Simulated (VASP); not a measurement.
GaP:

```
CELL_PARAMETERS angstrom
3.84172 0.00000 0.00000
-1.92086 3.32703 0.00000
0.00000 0.00000 6.33293
ATOMIC_POSITIONS crystal
Ga 0.33333 0.66667 0.00005
Ga 0.66667 0.33333 0.50005
P 0.33333 0.66667 0.37395
P 0.66667 0.33333 0.87395
```

Measurements of this composition are mostly on another form, of space group No. 216.

| Property | Result |
| --- | --- |
| Program | VASP 6.6.1 |
| Task | relaxation of cell and atoms |
| Functional | BLYP |
| Potentials or basis | VASP PAW PBE potentials, release 64 (Ga_d, P) |
| Cutoff | 600 eV |
| k mesh | 8 × 8 × 4 |
| Occupations | fermi-dirac, width 0.05 eV |
| Spin | no spin polarisation |

At the start: pressure 6.5 GPa; volume 20.24 Å³/atom.

**Question.** Where does the relaxation end?

**Answer.** Over 7 steps the energy falls by 32.6 meV/atom and the volume is 21.97 Å³/atom (+8.6 %); space group P6_3mc (No. 186, to 0.05 Å).

The path:
| step | energy change (eV) | largest force (eV/Å) | pressure (GPa) | volume (Å³) |
| --- | --- | --- | --- | --- |
| 1 | 0.0000 | 0.0109 | 6.48 | 80.94 |
| 2 | -0.1112 | 0.0280 | -1.94 | 90.91 |
| 3 | -0.1304 | 0.0178 | -0.02 | 87.91 |
| 4 | -0.1303 | 0.0172 | 0.13 | 87.76 |
| 5 | -0.1303 | 0.0040 | 0.09 | 87.77 |
| 6 | -0.1304 | 0.0019 | 0.09 | 87.77 |
| 7 | -0.1304 | 0.0035 | 0.03 | 87.87 |

Final structure:
```
CELL_PARAMETERS angstrom
3.94816 0.00000 0.00000
-1.97408 3.41921 0.00000
0.00000 0.00000 6.50905
ATOMIC_POSITIONS crystal
Ga 0.33333 0.66667 0.99995
Ga 0.66667 0.33333 0.49995
P 0.33333 0.66667 0.37405
P 0.66667 0.33333 0.87405
```

Caveat: the PAW data sets were made with another functional, which shifts forces and pressure a little.

Time and hardware: the BLYP cell relaxation behind this (4 atoms in its input) took 3.7 min on one MPI rank of Intel Xeon Platinum 8559C (Emerald Rapids). The command was `mpirun -np 1 vasp_std > vasp.out`. The host was shared with other jobs, which can slow a run.
